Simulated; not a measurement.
Set up this calculation, as the native input.

- Task: single point
- Functional: PBE
- Potentials or basis: built-in PAW
- Cutoff: 420 eV (not typed: the program's choice for these potentials)
- k mesh: 8 × 8 × 4
- Occupations: gaussian, width 0.027 eV
- Spin: no spin polarisation

The system is GaAs.

```
As Ga
1.0
     3.99359    0.00000    0.00000
    -1.99680    3.45855    0.00000
     0.00000    0.00000    6.58611
As Ga
2 2
Cartesian
  1.9968 1.1529 5.7564
  0.0000 2.3057 2.4633
  1.9968 1.1529 3.2929
  0.0000 2.3057 6.5860
```

Measurements of this composition are mostly on another form, of space group No. 216.

The input as run:

input.yaml

```yaml
crystal:
  lattice:
    - [3.9935904432, 0.0, 0.0]
    - [-1.9967952216, 3.4585507761, 0.0]
    - [0.0, 0.0, 6.58610919]
  atoms:
    - { symbol: As, position: [0.6666666667, 0.3333333333, 0.8740159] }
    - { symbol: As, position: [0.3333333333, 0.6666666667, 0.3740159] }
    - { symbol: Ga, position: [0.6666666667, 0.3333333333, 0.4999841] }
    - { symbol: Ga, position: [0.3333333333, 0.6666666667, 0.9999841] }
hamiltonian:
  xc: pbe
  pseudopotentials: { kind: paw }
kpoints:
  mp_grid: { grid: [8, 8, 4] }
scf:
  occupations: { method: gaussian, width: 0.027 }
output:
  forces: true
  stress: true
  eigenvalues: true
```

Potentials or basis: built-in PAW.

Command:

```console
$ dft run input.yaml --threads 2 --pin off --max-ram 5632MiB --backend cpu --events-out ev --progress --plain --runs-dir out
```

Results of the run:

```
Pressure               : 2.7 GPa
Largest force          : 0.014 eV/Å
Band gap on the k mesh : 0.47 eV, direct
```

Wall time 7 s on 2 threads of Intel(R) Xeon(R) Processor @ 2.50GHz (Skylake/Cascade Lake) (shared host), peak memory 0.39 GiB.
